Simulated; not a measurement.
# Al2O3: the cost of one run

Method: DFT PBEsol, scalar-relativistic, plane waves, PAW.

4 further runs of the same task are left out: 1 that didn't finish, 3 set aside as unsound or not needed.

### 1 The system as given

The structure is trigonal, space group R3m (No. 160). Conventional cell: a = 3.016 Å, b = 3.016 Å, c = 17.321 Å, α = 90.00°, β = 90.00°, γ = 120.00°. Al (site symmetry 3m) is surrounded by 6 O at 1.97 to 1.99 Å. Around Al (site symmetry 3m) lie 5 O at 1.74 to 1.96 Å. Around O (site symmetry 3m) lie 3 Al at 1.74 Å. O (site symmetry 3m) is surrounded by 4 Al at 1.93 to 1.99 Å. O (site symmetry 3m) has 4 Al at 1.96 to 1.97 Å as nearest neighbours.

As a file:

```xyz
5
Lattice="1.5079 0.8706 5.7735 -1.5079 0.8706 5.7735 0.0000 -1.7411 5.7735" Properties=species:S:1:pos:R:3 pbc="T T T"
Al    0.0000    0.0000   13.9788
Al    0.0000    0.0000    5.3126
O     0.0000    0.0000   16.8319
O     0.0000    0.0000    7.2381
O     0.0000    0.0000    3.3521
```

It goes back to an entry of the Materials Project, which need not be the stable form.

This cell was relaxed beforehand with the same method: volume 9.09 Å³/atom, gap on the mesh 4.07 eV.

### 2 The scan

The energy is mapped over a normal mode and a strain (zone-centre modes of the cell shown).

- amplitude of mode 4 (225 cm⁻¹), largest displacement in the unstrained cell: 5 values from −0.18 to 0.18 Å
- strain +e along z and -e/2 along x and y: 5 values from −7.0 to 7.0 %

Nothing else is relaxed (the pattern is fixed in fractional coordinates). Energies count from the relaxed high-symmetry cell. Points are written as (first, second).

The modes come from a phonon run on the reference cell, made beforehand.

Displacement patterns for an amplitude of 1 (Å):

| atom | x1 | y1 | z1 |
| --- | --- | --- | --- |
| Al1 | -0.500 | 0.866 | 0.000 |
| Al2 | 0.443 | -0.767 | 0.000 |
| O3 | 0.416 | -0.721 | 0.000 |
| O4 | -0.130 | 0.226 | 0.000 |
| O5 | -0.190 | 0.329 | 0.000 |

### 3 Grid point (−0.09 Å, −7.0 %)

Input file input.yaml:

```yaml
crystal:
  lattice:
    - [1.5606539883, 0.9010440003, 5.3693732235]
    - [-1.5606539883, 0.9010440003, 5.3693732235]
    - [0.0, -1.8020880005, 5.3693732235]
  atoms:
    - { symbol: Al, position: [0.8070662344, 0.777388772, 0.8367436968] }
    - { symbol: Al, position: [0.3067220637, 0.3330216741, 0.2804224533] }
    - { symbol: O, position: [0.9717869623, 0.9964980133, 0.9470759113] }
    - { symbol: O, position: [0.4178883852, 0.4101557534, 0.425621017] }
    - { symbol: O, position: [0.1935353343, 0.1822534988, 0.2048171698] }
basis:
  ecutwfc: 520.0
kpoints:
  mp_grid: { grid: [9, 9, 9] }
hamiltonian:
  xc: pbesol
  pseudopotentials: { kind: paw, paw: { folder: soft_1 } }
scf:
  occupations: { method: gaussian, width: 0.05 }
output:
  forces: true
  stress: true
  eigenvalues: true
```

On the command line:

```sh
dft run input.yaml --threads 1 --pin off --max-ram 2048MiB --backend cpu --events-out ev --progress --plain --runs-dir out
```

Q: Estimate wall time and peak memory on 1 thread of Arm Neoverse N1, shared host.

About 57 s, with a peak of 0.62 GiB.
